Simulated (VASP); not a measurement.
MgSc under changes of volume

One of the cells (23.724 Å³/atom); the others are scaled copies at fixed shape and fractional positions:

```xyz
2
Lattice="3.6203 0.0000 0.0000 0.0000 3.6203 0.0000 0.0000 0.0000 3.6203" Properties=species:S:1:pos:R:3 pbc="T T T"
Sc    1.8101    1.8101    1.8101
Mg    0.0000    0.0000    0.0000
```

The cell comes from a database or a generator and needn't be the stable form of this composition.

```yaml
Program: VASP 6.6.1
Functional: PBE
Potentials_or_basis: VASP PAW PBE potentials, release 64 (Sc_sv, Mg)
Cutoff: 520 eV
k_mesh: 7 × 7 × 7
Occupations: fermi-dirac, width 0.05 eV
Spin: no spin polarisation
```

| volume (Å³/atom) | energy over the lowest point (meV/atom) | pressure (GPa) |
| --- | --- | --- |
| 21.864 | 12.52 | 3.4 |
| 22.329 | ? | ? |
| 22.794 | 0.00 | 1.0 |
| 23.724 | 0.23 | -1.0 |
| 24.189 | 4.41 | -1.8 |
| 24.655 | 10.98 | -2.6 |

Task: What does the run at 22.329 Å³/atom give?

Result: Energy over the lowest point 4.50 meV/atom; pressure 2.2 GPa.

Worked out: A Birch-Murnaghan fit of order 3 (a polynomial in V^(-2/3)) to the other rows has its minimum at 23.23 Å³/atom with B0 = V·E''(V) = 50 GPa and B' = 3.8. It gives 4.51 meV/atom at 22.329 Å³/atom, against the run's 4.50, and -dE/dV = 2.1 GPa, against 2.2.

Energies are extrapolated to zero smearing.

Cost: 6 timed runs behind this (PBE equation of state; inputs of 2 atoms) took 16 to 25 s of wall time each (median 20 s), on one MPI rank of Intel Xeon Platinum 8375C (Ice Lake). Launch command: `mpirun -np 1 vasp_std > vasp.out`. The hosts were shared with other jobs, which can slow a run.
